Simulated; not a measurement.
A plane-wave DFT run (scalar-relativistic PAW potentials unless the input names others): input and command.

```yaml
crystal:
  lattice:
    - [2.5578982136, -2.5578982136, 0.0]
    - [2.5578982136, 0.0, -2.5578982136]
    - [6.394745534, 4.4763218738, 4.4763218738]
  atoms:
    - { symbol: Zr, position: [0.7916625, -0.2083375, 0.83335] }
    - { symbol: Zr, position: [0.2083291667, 0.2083291667, 0.5000166667] }
    - { symbol: Zr, position: [0.6249958333, 0.6249958333, 0.1666833333] }
    - { symbol: O, position: [0.5624958333, 0.5624958333, 0.4166833333] }
    - { symbol: O, position: [0.9791625, -0.0208375, 0.08335] }
    - { symbol: O, position: [0.1458291667, 0.1458291667, 0.7500166667] }
    - { symbol: O, position: [0.4374958333, 0.4374958333, 0.9166833333] }
    - { symbol: O, position: [0.8541625, -0.1458375, 0.58335] }
    - { symbol: O, position: [0.2708291667, 0.2708291667, 0.2500166667] }
basis:
  ecutwfc: 420
kpoints:
  mp_grid: { grid: [7, 7, 3] }
hamiltonian:
  xc: pbe
  hubbard: { sites: [{ species: O, l: f, u_eff: 4.0 }] }
scf:
  occupations: { method: gaussian, width: 0.05 }
  max_iter: 80
output:
  forces: true
  eigenvalues: true
  stress: true
```

```bash
dft run input.yaml --threads 2 --pin off --max-ram 5120MiB --backend cpu --events-out ev --progress --plain --runs-dir out
```

Task: What is wrong with this input?

Result: The program refuses it, because of a U on a shell that isn't there (hamiltonian.hubbard: not typed → {"sites": [{"species": "O", "l": "f", "u_eff": 4.0}]}). Without that key it is accepted.

Abridged log:
```
Error: inconsistent input (hamiltonian.hubbard.sites[].l, hamiltonian.hubbard.sites[].shell): the file of O doesn't list 4f, and it can't be added: PBE doesn't bind the shell 4f of the free atom, whose level lies at +1.15 eV. Type an atom or ion with it (hamiltonian.pseudopotentials.projection_atoms), take another file or name another shell
```